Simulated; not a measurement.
Relaxed sheet of CdCl₂, cell area A = 12.826 Å²:

```
CELL_PARAMETERS angstrom
3.84841 0.00000 0.00000
-1.92420 3.33282 0.00000
0.00000 0.00000 31.75691
ATOMIC_POSITIONS crystal
Cl 0.00000 0.00000 0.45417
Cd 0.66667 0.33333 0.50000
Cl 0.33333 0.66667 0.54583
```

Theory: DFT PBE+D3(BJ), scalar-relativistic, plane waves, PAW. Cutoff 420 eV; k points 9×9×1 on the computed 3-atom cell (Γ-centred); Gaussian smearing, width 0.02 eV; no spin polarisation. No periodic images along c.

Under biaxial strain, atoms relaxed, stress positive in compression; ΔE is the free energy at this smearing, of which the stress is the derivative:

| strain (%) | σxx (N/m) | σyy (N/m) | ΔE (meV/cell) | thickness (Å) |
| --- | --- | --- | --- | --- |
| -2 | 0.859 | 0.859 | 12.95 | 2.989 |
| +2 | -0.739 | -0.739 | 12.43 | 2.831 |

(1) Which in-plane elastic constants follow from the stresses?

(2) Do the energies agree?

(3) The unstrained thickness between the outer atoms is 2.911 Å. How does it respond?

(4) The gap on the k mesh is 3.999 eV at −2 %, 3.966 eV unstrained and 3.911 eV at +2 %. What is its slope?

Answers

(1) With εxx = εyy = ε the tension along x is (C11 + C12)ε. The central difference gives C11 + C12 = (0.859 − (-0.739))/0.04 = 39.9 N/m and C22 + C12 = 39.9 N/m. The layer modulus for a change of area, (C11 + C22 + 2C12)/4, is 20.0 N/m.

(2) The second difference [ΔE(−ε) + ΔE(+ε)]/(A·ε²) = (12.95 + 12.43) meV/(12.826 Å² × 0.0004) × 16.02 N/m per eV/Å² = 79.3 N/m should equal C11 + C22 + 2C12 = 79.9 N/m; they differ by 0.8 %, so the two routes agree. The stress in compression and in tension differ in size because of the third-order constants.

(3) d ln t/dε = (2.831 − 2.989)/(2.911 × 0.04) = -1.36: the sheet thins as it is stretched, as its bonds turn towards the plane.

(4) On the stretched side -28 meV a percent, on the compressed side -16 meV a percent. The slopes differ, though both band edges stay at the same k points of the mesh: the gap curves with strain, or bands of different character cross there.

Wall-clock times with 3 atoms in the input, where recorded: PBE+D3(BJ) cell relaxation (2 runs), 3.3 to 68 s each on 1 to 2 threads; PBE+D3(BJ) relaxation (5 runs), 47 to 67 s each on one thread. They ran on Intel Xeon 6975P-C (Granite Rapids), where recorded. This isn't a like-for-like benchmark. Some hosts were shared, and the program was a development build.
